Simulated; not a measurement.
**Ti2InC: properties at the relaxed cell**

The task here is to estimate one member of a computed series from the others.

Program: an electronic-structure code. Level of theory: DFT PBE, scalar-relativistic, plane waves, PAW. These are calculated values, not measurements.

## The structure to begin with

It takes space group P6_3/mmc (No. 194, hexagonal). The conventional cell has a = 3.144 Å, b = 3.144 Å, c = 14.209 Å, α = 90.00°, β = 90.00°, γ = 120.00°. Ti (site symmetry 3m) is surrounded by 3 C at 2.13 Å. In (site symmetry -6m2) is surrounded by 6 Ti at 3.04 Å and 6 In at 3.14 Å. C (site symmetry -3m) has 6 Ti at 2.13 Å as nearest neighbours.

Structure file:

```cif
data_structure
_symmetry_space_group_name_H-M 'P 1'
_symmetry_Int_Tables_number 1
_cell_length_a 3.1439
_cell_length_b 3.1439
_cell_length_c 14.2094
_cell_angle_alpha 90.000
_cell_angle_beta 90.000
_cell_angle_gamma 120.000
_cell_volume 121.63
loop_
_atom_site_label
_atom_site_type_symbol
_atom_site_fract_x
_atom_site_fract_y
_atom_site_fract_z
_atom_site_occupancy
Ti1 Ti 0.66667 0.33333 0.57805 1
Ti2 Ti 0.66667 0.33333 0.92195 1
Ti3 Ti 0.33333 0.66667 0.07805 1
Ti4 Ti 0.33333 0.66667 0.42195 1
In1 In 0.66667 0.33333 0.25000 1
In2 In 0.33333 0.66667 0.75000 1
C1 C 0.00000 0.00000 0.50000 1
C2 C 0.00000 0.00000 0.00000 1
```

It goes back to an entry of the Materials Project, which need not be the stable form.

This cell was relaxed beforehand with the same method: volume 15.20 Å³/atom, gap on the mesh none (metal).

Set-up of the first run:

File input.yaml:

```yaml
crystal:
  lattice:
    - [3.1121754467, 0.0, 0.0]
    - [-1.5560877233, 2.6952229979, 0.0]
    - [0.0, 0.0, 14.0658647929]
  atoms:
    - { symbol: Ti, position: [0.6666666667, 0.3333333333, 0.5780504523] }
    - { symbol: Ti, position: [0.6666666667, 0.3333333333, 0.9219495477] }
    - { symbol: Ti, position: [0.3333333333, 0.6666666667, 0.0780504523] }
    - { symbol: Ti, position: [0.3333333333, 0.6666666667, 0.4219495477] }
    - { symbol: In, position: [0.6666666667, 0.3333333333, 0.25] }
    - { symbol: In, position: [0.3333333333, 0.6666666667, 0.75] }
    - { symbol: C, position: [0.0, 0.0, 0.5] }
    - { symbol: C, position: [0.0, 0.0, 0.0] }
basis:
  ecutwfc: 420
kpoints:
  mp_grid: { grid: [15, 15, 4] }
hamiltonian:
  xc: pbe
scf:
  occupations: { method: gaussian, width: 0.1 }
output:
  forces: true
  stress: true
  eigenvalues: true
relax:
  adjacent_minimum: "off"
  f_tol: 0.01
  max_steps: 30
  cell: { stress_tol: 0.1, fix: [volume] }
```

The run is started by

```sh
$ dft run input.yaml --threads 2 --pin off --max-ram 5120MiB --backend cpu --events-out ev --progress --plain --runs-dir out
```

Steps of the session up to this table: Volume × 0.97; Point at V/V0 = 1.03; Point at V/V0 = 0.94; The cell scaled to 1.06 of its volume; Volume × 0.91; Volume × 1.10; Point at V/V0 = 0.88.

One of the session's tables, all rows but one given; the rest of the session is left out.

It belongs to the step «Fit of the equation of state». 

| volume (Å³/atom) | energy above the lowest point (meV/atom) | pressure (GPa) |
| --- | --- | --- |
| 13.380 | 110.0 | 21.79 |
| 13.836 | 58.1 | 14.88 |
| 14.292 | 24.3 | 9.07 |
| 14.748 | ? | ? |
| 15.204 | 0.0 | 0.02 |
| 15.660 | 5.1 | -3.47 |
| 16.116 | 19.2 | -6.36 |
| 16.725 | 49.5 | -9.47 |

Q: Estimate the row for volume (Å³/atom) = 14.748 from the others.

Worked estimate for «energy above the lowest point (meV/atom)». A straight line through the neighbours (14.292, 24.3) and (15.204, 0.0) gives 24.3 + (0.0 − 24.3) × (14.748 − 14.292) / (15.204 − 14.292) = 12.2; a parabola fitted to 4 rows on both sides gives 5.7.

As computed: energy above the lowest point (meV/atom): 5.7; pressure (GPa): 4.16. In «energy above the lowest point (meV/atom)» the line misses by +6.5 and the parabola by 0.0.

Wall times with 8 atoms in the input, where recorded: PBE fixed-volume relaxation (7 runs), 2 to 2.6 min each; PBE cell relaxation, 2.6 min. They ran on 2 threads of Intel Xeon at 2.7 GHz. Each time covers all that its run computed. The hosts were shared, so the times are rough. The program was a development build.
